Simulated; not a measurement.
**Gradients and hyperfine constants around a point defect in SnO2 with vanadium replacing Sn**

Defect: vanadium replacing Sn, neutral cell, 36 atoms; a supercell of SnO2 (rutile type, P4_2/mnm) built from a refined structure from the COD, with the ions relaxed around the defect (PBE).

```cif
data_structure
_symmetry_space_group_name_H-M 'P 1'
_symmetry_Int_Tables_number 1
_cell_length_a 6.7005
_cell_length_b 6.7005
_cell_length_c 9.5595
_cell_angle_alpha 90.000
_cell_angle_beta 90.000
_cell_angle_gamma 90.000
_cell_volume 429.20
loop_
_atom_site_label
_atom_site_type_symbol
_atom_site_fract_x
_atom_site_fract_y
_atom_site_fract_z
_atom_site_occupancy
V1 V 0.00000 0.00000 0.00026 1
Sn2 Sn 0.00000 0.00000 0.32971 1
Sn3 Sn 0.00000 0.00000 0.67090 1
Sn4 Sn 0.50000 0.50000 0.00044 1
Sn5 Sn 0.50000 0.50000 0.33338 1
Sn6 Sn 0.50000 0.50000 0.66756 1
Sn7 Sn 0.50000 0.00000 0.16471 1
Sn8 Sn 0.50000 0.00000 0.50031 1
Sn9 Sn 0.50000 0.00000 0.83580 1
Sn10 Sn 0.00000 0.50000 0.16469 1
Sn11 Sn 0.00000 0.50000 0.50046 1
Sn12 Sn 0.00000 0.50000 0.83604 1
O13 O 0.29397 0.00000 0.00026 1
O14 O 0.30590 0.00000 0.33236 1
O15 O 0.30587 0.00000 0.66815 1
O16 O 0.80363 0.50000 0.00035 1
O17 O 0.80608 0.50000 0.33213 1
O18 O 0.80596 0.50000 0.66868 1
O19 O 0.50000 0.30487 0.16652 1
O20 O 0.50000 0.30580 0.50039 1
O21 O 0.50000 0.30485 0.83445 1
O22 O 0.00000 0.81178 0.15603 1
O23 O 0.00000 0.80609 0.50033 1
O24 O 0.00000 0.81176 0.84449 1
O25 O 0.70603 0.00000 0.00026 1
O26 O 0.69410 0.00000 0.33236 1
O27 O 0.69413 0.00000 0.66815 1
O28 O 0.19637 0.50000 0.00035 1
O29 O 0.19392 0.50000 0.33213 1
O30 O 0.19404 0.50000 0.66868 1
O31 O 0.50000 0.69513 0.16652 1
O32 O 0.50000 0.69420 0.50039 1
O33 O 0.50000 0.69515 0.83445 1
O34 O 0.00000 0.18822 0.15603 1
O35 O 0.00000 0.19391 0.50033 1
O36 O 0.00000 0.18824 0.84449 1
```

Atom numbers follow the list; atoms alike are taken as one site, whose name carries the number of the first.

The defect sits at fractional position (0.0000, 0.0000, 0.0003).

Level of theory: DFT, PBE, plane waves and PAW, scalar-relativistic, collinear spin, 420 eV cutoff, Γ-centred 3×3×2 k-points, Fermi–Dirac smearing 0.01 eV. Start moments as typed (μB): 1 on each V, none on the rest.

Conventions: |V_zz| ≥ |V_yy| ≥ |V_xx|, η = (V_xx − V_yy)/V_zz, C_Q = eQV_zz/h.

Moments used: Q(51V) = -52.00 mb; Q(17O) = -25.58 mb. A dash for C_Q marks nuclei without such a moment.

A_iso = (2μ₀/3) g_e μB g_N μN ρ_s(0)/(2S h), the Fermi-contact part, from the all-electron spin density at the nucleus; none is given for heavy atoms that carry spin.

The last gradient column comes from a run on the pure host: its own cell of 6 atoms at the same lattice, PBE, 7×7×10 k-points, ions relaxed with PBE. Small differences can come from the two k-meshes. Its pressure is 11 GPa.

Problem. What gradients do the nuclei at and around the defect feel?

Solution. The cell carries 1 unpaired electron (S = 1/2).

| site | atoms alike | distance (Å) | V_zz (10²¹ V/m²) | η | C_Q (MHz) | V_zz (η) in the pure host | m (μB) | A_iso (MHz) |
| --- | --- | --- | --- | --- | --- | --- | --- | --- |
| V | 1 | 0.00 | 10.59 | 0.16 | -13.3 | Sn 5.70 (0.53) | 0.78 | -123.4 (51V) |
| O22 | 4 | 1.95 | -6.97 | 0.34 | 4.31 | -10.59 (0.14) | -0.01 | 3.3 (17O) |
| O13 | 2 | 1.97 | -8.82 | 0.12 | 5.46 | -10.59 (0.14) | -0.02 | 2.9 (17O) |
| Sn3 | 1 | 3.15 | 7.39 | 0.29 | – | 5.70 (0.53) | 0.01 | -965.1 (119Sn) |
| Sn2 | 1 | 3.15 | 7.43 | 0.28 | – | 5.70 (0.53) | 0.01 | -967.3 (119Sn) |
| O16 | 2 | 3.60 | -11.15 | 0.15 | 6.90 | -10.59 (0.14) | 0.00 | -3.1 (17O) |
| Sn12 | 1 | 3.70 | -5.53 | 0.52 | – | 5.70 (0.53) | 0.00 | -311.4 (119Sn) |
| Sn10 | 1 | 3.70 | -5.56 | 0.52 | – | 5.70 (0.53) | 0.00 | -311.1 (119Sn) |
| Sn7 | 2 | 3.70 | 5.32 | 0.00 | – | 5.70 (0.53) | 0.00 | -35.4 (119Sn) |
| Sn8 | 1 | 5.84 | 6.09 | 0.49 | – | 5.70 (0.53) | 0.00 | -102.6 (119Sn) |
| O20 | 2 | 6.19 | -10.61 | 0.14 | 6.56 | -10.59 (0.14) | 0.00 | -0.8 (17O) |

The nearest sites are listed, then the nearest (where missing) and the farthest of each element: 11 of 20 sites, with |V_zz| up to 10.80 on the others.

Against the pure host, among the host's own atoms, the gradient tensor moves most on O22 at 1.95 Å, by 3.62 along its most changed direction (V_zz from -10.59 to -6.97); on O20, the farthest listed (6.19 Å), it moves by 0.04. On Sn12 and Sn10 the largest value lies along another axis than in the host, so the two V_zz can't be compared directly.

The impurity has 6 O at 1.95–1.97 Å.

The defect repeats with the cell of 36 atoms, so it feels its images. O16, Sn12, Sn10, Sn7, Sn8 and O20 lie about as near to a second image as to the first, so V_zz and η there (zeros too) aren't those beside a lone defect. The centre was started off its lattice site, so that it could distort. The gap on the mesh is only 0.15 eV, so the electronic state itself may be unsound. Without spin–orbit coupling (the program notes it for Sn) the gradients can shift by some per cent, and by up to a factor of two as the program warns. The cell keeps the host's lattice, and with the defect in it the PBE pressure is 7 GPa. Semilocal functionals spread defect spins too far and underestimate core polarisation. Measured constants also hold orbital terms, which on transition-metal ions can be as large as the contact part and opposite in sign.

Of two timed runs behind this (inputs of 6 to 36 atoms), the shorter took 38 s of wall time and the longer 4.8 min, on 1 to 4 threads of Arm Neoverse N1 or Arm Neoverse V1. Launch command of the longer: `dft run input.yaml --threads 4 --pin off --max-ram 10240MiB --backend cpu --events-out ev --progress --plain --runs-dir out`. The machines were shared, and the program was a development build.
